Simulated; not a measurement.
Crystal: SiOs.

```
CELL_PARAMETERS angstrom
2.93779 0.00000 0.00000
0.00000 2.93779 0.00000
0.00000 0.00000 2.93779
ATOMIC_POSITIONS crystal
Os 0.00000 0.00000 0.00000
Si 0.50000 0.50000 0.50000
```

The cell comes from a database or a generator and needn't be the stable form of this composition.

- Program: an electronic-structure code
- Task: relaxation of cell and atoms
- Functional: LDA
- Potentials or basis: all-electron LAPW, scalar-relativistic
- Basis error allowed: 0.001 eV/atom
- k mesh: 9 × 9 × 9
- Occupations: fermi-dirac, width 0.05 eV
- Spin: no spin polarisation

At the start: volume 12.68 Å³/atom.

Question: Where does the relaxation end?

Answer: Over 5 steps the energy falls by 4.3 meV/atom and the volume is 12.44 Å³/atom (-1.8 %); space group Pm-3m (No. 221, to 0.05 Å).

Step by step:
| step | energy change (eV) | largest force (eV/Å) | volume (Å³) |
| --- | --- | --- | --- |
| 1 | 0.0000 | 0.0000 | 25.35 |
| 2 | -0.0068 | 0.0000 | 24.68 |
| 3 | -0.0085 | 0.0000 | 24.90 |
| 4 | -0.0085 | 0.0000 | 24.89 |
| 5 | -0.0085 | 0.0000 | 24.89 |

Final structure:
```
Os Si
1.0
     2.91962    0.00000    0.00000
     0.00000    2.91962    0.00000
     0.00000    0.00000    2.91962
Os Si
1 1
Direct
  0.00000 0.00000 0.00000
  0.50000 0.50000 0.50000
```

The LDA cell relaxation behind this (2 atoms in its input) took 10 s of wall time on one thread of AMD EPYC 9B45 (Zen 5), with a peak memory of 0.36 GiB. The command was `dft run input.yaml --threads 1 --pin off --max-ram 3072MiB --backend cpu --events-out ev --progress --plain --runs-dir out`. The host was shared with other jobs. The program was a development build.
